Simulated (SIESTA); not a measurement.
GaAgS2:

```
Ag Ga S
1.0
    -2.87700    2.87700    5.14750
     2.87700   -2.87700    5.14750
     2.87700    2.87700   -5.14750
Ag Ga S
2 2 4
Direct
  0.75000 0.25000 0.50000
  0.00000 0.00000 0.00000
  0.25000 0.75000 0.50000
  0.50000 0.50000 0.00000
  0.17900 0.62500 0.05400
  0.87500 0.82100 0.44600
  0.57100 0.12500 0.94600
  0.37500 0.42900 0.55400
```

Program: SIESTA 5.4.2. Alike in all runs: no spin polarisation; cell as given; smearing fermi-dirac 0.05 eV; grid cutoff 800 Ry.

Q: Order these runs on this cell by their pressure, lowest first.
A. level PBEsol; potentials or basis SPMS 1.0 (PBE files) or PseudoDojo by element, DZP (energy shift 0.01 Ry); k mesh 5 × 5 × 5; broadening (eV) 0.3 eV; window to (eV) 40 eV; polarisation unpolarized; direction 0.0 0.0 1.0; optical mesh offset true; energy shift 0.01 Ry
B. level VV10; potentials or basis PseudoDojo 0.4 standard (PBE files), DZP (energy shift 0.01 Ry); k mesh 7 × 7 × 7; energy shift 0.01 Ry
C. level PBE; potentials or basis PseudoDojo 0.4 standard (PBE files), DZP (energy shift 0.002 Ry; radii capped at 9.5 bohr); k mesh 7 × 7 × 7; energy shift 0.002 Ry

A: A (0.6 GPa), B (4.2 GPa), C (5.7 GPa).

Caveats: semicore shells carry a single zeta, which can move pressures by several GPa and volumes by a few percent; the basis of atomic orbitals isn't converged, which shifts pressures, moduli and gaps; the potentials were made for another functional, which shifts forces and pressure (some runs); the basis holds too few empty states to meet the f-sum rule, so the spectrum is short of weight at high energy (some runs).

Time and hardware: 3 timed runs behind this (inputs of 8 atoms) took 2.1 to 3.5 min of wall time each, on one thread of Arm Neoverse V1 or Arm Neoverse V2. Among them: PBE single point, 3.4 min. The hosts were shared with other jobs.
